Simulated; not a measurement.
**CsAu: the effect of functional**

Crystal: CsAu.

```xyz
2
Lattice="4.2005 0.0000 0.0000 0.0000 4.2005 0.0000 0.0000 0.0000 4.2005" Properties=species:S:1:pos:R:3 pbc="T T T"
Au    0.0000    0.0000    0.0000
Cs    2.1002    2.1002    2.1002
```

The cell isn't the ideal one: volume scaled by 0.96.

Alike in all runs:

```yaml
Program: an electronic-structure code
Task: single point
Potentials_or_basis: all-electron LAPW, scalar-relativistic
Cutoff: 127 eV (chosen from the basis error)
Basis_error_allowed: 0.001 eV/atom
k_mesh: 6 × 6 × 6
Occupations: fermi-dirac, width 0.05 eV
Spin: no spin polarisation
```

| functional | gap on the mesh (eV) | pressure (GPa) |
| --- | --- | --- |
| LDA | ? | ? |
| PBEsol | 0.83 | -0.4 |
| r2SCAN | 1.25 | 0.8 |

Task: What does the run with functional LDA give?

Result: gap on the mesh 0.84 eV; pressure -1.8 GPa.

Caveats: spin-orbit coupling is left out, which moves the levels of the heavy elements.

A k mesh can miss the band edges.

Runs at the PBE level aren't shown here.

Wall-clock times with 2 atoms in the input: PBEsol single point, 3.8 s; LDA single point, 4.6 s; r2SCAN single point, 5.2 s. They ran on one thread of Intel Xeon 6975P-C (Granite Rapids). Each time covers all that its run computed. The hosts were shared, so the times are rough. The program was a development build.
